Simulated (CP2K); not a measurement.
The system is SiO2.

```xyz
6
Lattice="4.2332 0.0000 0.0000 0.0000 4.2332 0.0000 0.0000 0.0000 2.6935" Properties=species:S:1:pos:R:3 pbc="T T T"
Si    0.0000    0.0000    0.0000
Si    2.1166    2.1166    1.3467
O     3.4155    0.8177    1.3467
O     1.2989    1.2989    0.0000
O     0.8177    3.4155    1.3467
O     2.9343    2.9343    0.0000
```

The cell comes from a database or a generator and needn't be the stable form of this composition.

Program: CP2K 2026.2. Alike in all runs: task band structure; no spin polarisation; cell as given; k mesh 6 × 6 × 10; smearing fermi-dirac 0.1 eV.

Q: Order these runs on this cell by their pressure, lowest first.
A. level LDA; potentials or basis GTH_POTENTIALS Si GTH-PADE-q4, O GTH-PADE-q6; TZVP-MOLOPT-PBE-GTH basis; EPS_DEFAULT 1.0E-10; NGRIDS 5; points a segment of the path (NPOINTS) 10; bands added on the path 2; CUTOFF of the grids 600 Ry
B. level PBEsol; potentials or basis POTENTIAL_UZH Si GTH-PBE-q4, O GTH-PBE-q6; TZVP-MOLOPT-PBE-GTH basis; EPS_DEFAULT 1.0E-9; NGRIDS 4; points a segment of the path (NPOINTS) 10; bands added on the path 4; CUTOFF of the grids 600 Ry
C. level r2SCAN; potentials or basis POTENTIAL_UZH Si GTH-SCAN-q4, O GTH-SCAN-q6; TZVP-MOLOPT-SCAN-GTH basis; EPS_DEFAULT 1.0E-9; NGRIDS 4; points a segment of the path (NPOINTS) 8; bands added on the path 6; CUTOFF of the grids 850 Ry

A: A (-13.9 GPa), C (-9.4 GPa), B (-3.4 GPa).

Caveats: the basis of atomic orbitals isn't converged, which shifts pressures, moduli and gaps; the potentials were made for another functional, which shifts forces and pressure (some runs).

Wall-clock times with 6 atoms in the input: PBEsol band structure, 21 s; LDA band structure, 23 s; r2SCAN band structure, 32 s. They ran on 4 MPI ranks of Arm Neoverse V2. Launch command: `OMP_NUM_THREADS=1 mpirun -n 4 cp2k.psmp -i sio2_bands.inp -o sio2_bands.out`. The times give a sense of scale, and aren't a controlled comparison. The hosts were shared, so the times are rough.
